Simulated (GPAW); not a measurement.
Here is a GPAW 26.7.0 calculation.

File run.py:

```python
from ase.eos import EquationOfState
from ase.io import Trajectory, read
from ase.units import GPa
from gpaw import GPAW, PW

atoms = read('POSCAR')

traj = Trajectory('eos.traj', 'w')
volumes, energies = [], []
for x in [0.94, 0.96, 0.98, 1.0, 1.02, 1.04, 1.06]:
    a = atoms.copy()
    a.set_cell(atoms.cell * x**(1 / 3), scale_atoms=True)
    calc = GPAW(mode=PW(800),
                xc='PBE',
                kpts={'size': (8, 8, 8), 'gamma': True},
                occupations={'name': 'fermi-dirac', 'width': 0.05},
                nbands=19,
                convergence={'density': 1e-05, 'energy': 1e-05},
                maxiter=150,
                txt=f'eos-{x:.2f}.txt')
    a.calc = calc
    energies.append(a.get_potential_energy(force_consistent=True))
    volumes.append(a.get_volume())
    p = -a.get_stress()[:3].mean() / GPa
    calc.write(f'eos-{x:.2f}.gpw')
    traj.write(a)
    print(f'{x:.2f} {volumes[-1]:10.4f} A^3 {energies[-1]:14.6f} eV {p:9.3f} GPa', flush=True)

v0, e0, B = EquationOfState(volumes, energies, eos='birchmurnaghan').fit()
print(f'V0 = {v0:.4f} A^3, E0 = {e0:.6f} eV, B0 = {B / GPa:.2f} GPa')
```

File POSCAR:

```
TaC
1.0
    0.0000000000      2.2230000000      2.2230000000
    2.2230000000      0.0000000000      2.2230000000
    2.2230000000      2.2230000000      0.0000000000
Ta C
1 1
Direct
    0.0000000000      0.0000000000      0.0000000000
    0.5000000000      0.5000000000      0.5000000000
```

Potentials or basis: GPAW PAW data sets (gpaw-data 1.2.1), pw.

Run with:

```sh
$ OMP_NUM_THREADS=1 python run.py
```

(1) What does it give for the bulk modulus?

(2) What does it give for the pressure derivative of the bulk modulus?

(3) Estimate the equilibrium volume.

## Answers

(1) 324 GPa.

(2) 4.2.

(3) 11.23 Å³/atom.

Run time: the PBE equation of state behind this (2 atoms in its input) took 88 s of wall time on one thread of Arm Neoverse V2. The host was shared with other jobs.
